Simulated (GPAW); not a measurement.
Crystal: SnS2 (Berndtite-2T).

```xyz
3
Lattice="3.6390 0.0000 0.0000 -1.8195 3.1515 0.0000 0.0000 0.0000 5.8680" Properties=species:S:1:pos:R:3 pbc="T T T"
Sn    0.0000    0.0000    0.0000
S     1.8195    1.0505    4.4010
S     0.0000    2.1010    1.4670
```

Base run:

- Program: GPAW 26.7.0
- Functional: PBE
- Potentials or basis: GPAW PAW data sets (gpaw-data 1.2.1)
- Basis: lcao:dzp
- Grid spacing: 0.2 Å
- k mesh: 6 × 6 × 3
- Occupations: fermi-dirac, width 0.05 eV
- Spin: no spin polarisation

Its results: band gap on the k mesh 1.39 eV, indirect (least direct gap 1.88 eV); largest force 0.516 eV/Å.

Question: The run is repeated on the same cell with these changes: potentials or basis from GPAW PAW data sets (gpaw-data 1.2.1) to GPAW PAW data sets (gpaw-data 1.2.1), newer versions; basis from lcao:dzp to pw. What comes out?

Answer: Band gap on the k mesh 1.44 eV, indirect (least direct gap 1.98 eV); largest force 0.196 eV/Å.

Caveats: spin-orbit coupling is left out, which moves the levels of the heavy elements; the real-space grid adds noise to forces (some runs); the basis of atomic orbitals isn't converged, which shifts pressures, moduli and gaps (some runs).

Of two timed runs behind this (PBE band structure; inputs of 3 atoms), the shorter needed 25 s of wall time and the longer 33 s, on one thread of AMD EPYC 9R45 (Zen 5) or Intel Xeon Platinum 8581C (Emerald Rapids). The hosts were shared with other jobs.
